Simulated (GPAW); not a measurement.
The system is BaHg.

```
Hg Ba
1.0
     4.17876    0.00000    0.00000
     0.00000    4.17876    0.00000
     0.00000    0.00000    4.17876
Hg Ba
1 1
Direct
  0.50000 0.50000 0.50000
  0.00000 0.00000 0.00000
```

The cell comes from a database or a generator and needn't be the stable form of this composition.

Base run:

* Program: GPAW 26.7.0
* Functional: PBE
* Potentials or basis: GPAW PAW data sets (gpaw-data 1.2.1)
* Cutoff: 600 eV
* Basis: pw
* k mesh: 7 × 7 × 7
* Occupations: fermi-dirac, width 0.05 eV
* Spin: no spin polarisation

Its results: pressure 0.8 GPa.

Q: The run is repeated on the same cell with these changes: functional from PBE to r2SCAN. What comes out?

A: Pressure 0.2 GPa.

Caveats: the PAW data sets were made with another functional, which shifts forces and pressure a little (some runs).

Of two timed runs behind this (inputs of 2 atoms), the shorter needed 54 s of wall time and the longer 2.3 min, on one thread of Intel Xeon Platinum 8488C (Sapphire Rapids). The hosts were shared with other jobs, which can slow a run.
